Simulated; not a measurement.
P: stiffness from a series of strains

```
CELL_PARAMETERS angstrom
4.27290 0.00000 0.00000
0.00000 4.27290 0.00000
0.00000 0.00000 4.37800
ATOMIC_POSITIONS crystal
P 0.00000 0.00000 0.00000
```

The conventional cell has a = 4.273 Å, b = 4.273 Å, c = 4.378 Å, α = 90.00°, β = 90.00°, γ = 90.00°. Around P (atom 1) lie 6 P at 4.27 to 4.38 Å.

The cell comes from COD entry 1534547, which wasn't checked; take it as a given geometry.

Computed with DFT, PBEsol, all-electron LAPW, scalar-relativistic.

Sampling and basis: a Γ-centred 10×10×9 k mesh, Fermi–Dirac smearing of 0.08 eV, basis error target 0.25 meV/atom, no spin polarisation.

The strain is applied along the Cartesian axes of the cell as listed (γ is the engineering shear, twice εxy = εyz = εzx). Fractional coordinates are held (clamped ions).

σ is the change of stress from the unstrained cell, whose pressure is -3.78 GPa (positive in compression); in σ tension is positive, so slopes are stress–strain coefficients at that pressure. In a metal the k mesh adds noise.

Only quantities that a quadratic follows smoothly over the whole series are listed; rougher ones are left out.

| γ | σxy (GPa) | σyz (GPa) |
| --- | --- | --- |
| -0.0200 | -0.08 | -0.07 |
| -0.0100 | -0.04 | -0.04 |
| 0.0000 | 0.00 | 0.00 |
| 0.0200 | 0.08 | 0.07 |

Fit the series and read off the stiffness at zero strain.

Least-squares fits y = p0 + p1 x + p2 x² to the rows give σxy (GPa): p1 = 4, p2 = 6.5e-14; σyz (GPa): p1 = 3.54, p2 = 4.5.

One run, at γ = 0.0100, is withheld. Predict its row.

The fits give 0.04, 0.03; the run gave 0.04, 0.04.

Time and hardware: 5 timed runs behind this took 6.8 to 9.3 s of wall time each (median 9.2 s), on one thread of Arm Neoverse V2 or Intel Xeon Platinum 8488C (Sapphire Rapids). Launch command: `dft run input.yaml --threads 1 --pin off --max-ram 3072MiB --backend cpu --events-out ev --progress --plain --runs-dir out`. The hosts were shared with other jobs. The program was a development build.
